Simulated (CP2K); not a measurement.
HfO2 in CP2K: the effect of Hubbard term

Crystal: HfO2.

```xyz
12
Lattice="5.2195 0.0000 0.0000 0.0000 5.0048 0.0000 0.0000 0.0000 5.0327" Properties=species:S:1:pos:R:3 pbc="T T T"
Hf    5.0472    3.6661    3.7314
Hf    2.7820    3.6661    1.2151
Hf    2.4375    1.3387    3.7314
Hf    0.1723    1.3387    1.2151
O     3.2994    4.6477    4.4251
O     4.5298    4.6477    1.9087
O     1.2211    2.7020    2.4776
O     1.3886    2.7020    4.9939
O     3.9984    2.3028    4.9939
O     3.8308    2.3028    2.4776
O     0.6896    0.3571    4.4251
O     1.9201    0.3571    1.9087
```

Measurements of this composition are mostly on another form, of space group No. 14.

Alike in all runs:

```yaml
Program: CP2K 2026.2
Task: single point
Functional: PBEsol
Potentials_or_basis: GTH_POTENTIALS Hf GTH-PBE-q12, O GTH-PBE-q6; DZVP-MOLOPT-SR-GTH basis
Density_cutoff: 8163 eV
k_mesh: 4 × 4 × 4
Occupations: fermi-dirac, width 0.05 eV
Spin: no spin polarisation
SCF_solver: diagonalisation with k points
Quickstep_method: GPW
EPS_DEFAULT: 1.0E-10
EPS_SCF: 1.0E-6
MAX_SCF: 100
SCF_GUESS: ATOMIC
k_points_reduced_by_the_point_group: yes
Mesh_centred_on_Gamma: yes
```

| Hubbard term | gap on the mesh (eV) | largest force (eV/Å) |
| --- | --- | --- |
| none | 4.37 | 0.13 |
| Hf d U = 2.0 eV | 4.82 | 0.16 |
| Hf d U = 4.0 eV | 5.28 | 0.20 |
| Hf d U = 6.0 eV | 5.73 | 0.24 |
| Hf d U = 8.0 eV | ? | ? |

Q: What does the run with Hubbard term Hf d U = 8.0 eV give?

A: gap on the mesh 5.65 eV; largest force 0.29 eV/Å.

Worked out: A straight line through the other rows of the gap on the mesh, of slope 0.227 eV per eV, extrapolates to 6.19 eV, against the run's 5.65. A straight line through the other rows of the largest force, of slope 0.0185 eV/Å per eV, extrapolates to 0.28 eV/Å, against the run's 0.29.

Caveats: the potentials were made for another functional, which shifts forces and pressure; spin-orbit coupling is left out, which moves the levels of the heavy elements; the basis of atomic orbitals isn't converged, which shifts pressures, moduli and gaps; this program's U acts on Mulliken populations of all basis functions of the shell, so it isn't the U of plane-wave codes (some runs); energies scatter by some meV and the pressure isn't listed (some runs).

A k mesh can miss the band edges.

A gap of «none» marks a metal or a gap under the smearing width.

Wall-clock times with 12 atoms in the input: PBEsol single point, 2 min; PBEsol+U single point (4 runs), 2 to 2.1 min each. They ran on one thread of Arm Neoverse V1. Launch command: `OMP_NUM_THREADS=1 cp2k.psmp -i hfo2_scf.inp -o hfo2_scf.out`. This isn't a like-for-like benchmark. The hosts were shared with other jobs.
